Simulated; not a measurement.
NF3 on a (100) slab of AlN (P6_3mc (No. 186)), 6 planes, outer planes AlN (top) and AlN (bottom), 1 a cell of 31.4 Å², relaxed and still whole (its atoms last):

```
CELL_PARAMETERS angstrom
6.26048 0.00000 0.00000
0.00000 5.01798 0.00000
0.00000 0.00000 24.83386
ATOMIC_POSITIONS crystal
Al 0.50000 0.99827 0.32214
Al 0.00000 0.99827 0.32214
N 0.50000 0.61673 0.32214
N 0.00000 0.61673 0.32214
Al 0.75000 0.49827 0.35853
Al 0.25000 0.49827 0.35853
N 0.75000 0.11673 0.35853
N 0.25000 0.11673 0.35853
Al 0.75000 0.99827 0.43130
Al 0.25000 0.99827 0.43130
N 0.75000 0.61673 0.43130
N 0.25000 0.61673 0.43130
Al 0.99953 0.49644 0.46560
Al 0.50047 0.49642 0.46562
N 0.00013 0.11678 0.46626
N 0.49990 0.11674 0.46630
Al 0.99966 0.00457 0.54256
Al 0.50070 0.00456 0.54264
N 0.99951 0.62310 0.54049
N 0.50064 0.62305 0.54059
Al 0.24999 0.47195 0.56479
Al 0.75011 0.47451 0.56707
N 0.25015 0.12100 0.57389
N 0.75027 0.12135 0.57366
F 0.95148 0.48318 0.68771
N 0.75884 0.57398 0.66645
F 0.60865 0.42291 0.69391
F 0.73703 0.82162 0.69004
```

These are results of DFT PBE, scalar-relativistic, plane waves, PAW, not measurements. Settings: cutoff 420 eV, Γ-centred mesh 3×3×1 on the computed 28-atom cell, Gaussian smearing of 0.05 eV; no spin polarisation. The cell repeats along c with a dipole correction in the vacuum.

It binds with 0.12 eV a molecule against the clean slab and the free molecule (no zero-point or thermal terms); its shortest contact is N–Al 2.52 Å. Take first-order desorption with no barrier to adsorption, no reaction on the face and an assumed prefactor of 10^13 s⁻¹.

**Question.** How long does a molecule stay at 473 K?

**Answer.** τ = ν⁻¹·exp(E/k_BT) with k_BT = 0.0408 eV: E/k_BT = 2.9, so τ ≈ 2×10^-12 s. At about one hit a site a second (10⁻⁶ mbar) the coverage is near τ × 1 s⁻¹, so a layer needs more than atmospheric pressure.

**Question.** Where does its peak lie in a desorption experiment heated at 2 K/s?

**Answer.** The peak obeys E/(k_B·T_p²) = (ν/β)·exp(−E/k_BT_p). Solving gives T_p ≈ 47 K (E/k_BT_p = 29.7). An error of 0.1 eV in E moves it by about 39 K, and larger molecules have larger prefactors, which lowers it.

**Question.** Is this physisorption or chemisorption?

**Answer.** The tightest contact, N–Al 2.52 Å, is 1.31 times the sum of covalent radii, and deformation and lateral interaction add up to +0.01 eV; about 0.05 e cross the plane between them. It lies between the two: closer or more distorted than a van der Waals contact, longer than a covalent bond.

The clean reference is an ideal cut relaxed in this small cell. Real faces with dangling bonds reconstruct or are passivated, and a lower clean face would weaken the binding, shorten τ and lower T_p.

This functional has no dispersion correction, so weak binding is underestimated.

Wall-clock times, where recorded: PBE cell relaxation (4 atoms), 18 s on 2 threads; PBE single point (3 runs, 4 to 28 atoms), 4.8 to 39 s each on 2 threads; PBE relaxation (4 runs, 4 to 28 atoms), 13 s to 8.6 min each on 2 to 4 threads. They ran on Arm Neoverse V1 or Arm Neoverse V2. Launch command of the longest: `dft run input.yaml --threads 2 --pin off --max-ram 5120MiB --backend cpu --events-out ev --progress --plain --runs-dir out`. Each time covers all that its run computed. The hosts were shared, so the times are rough. The program was a development build.
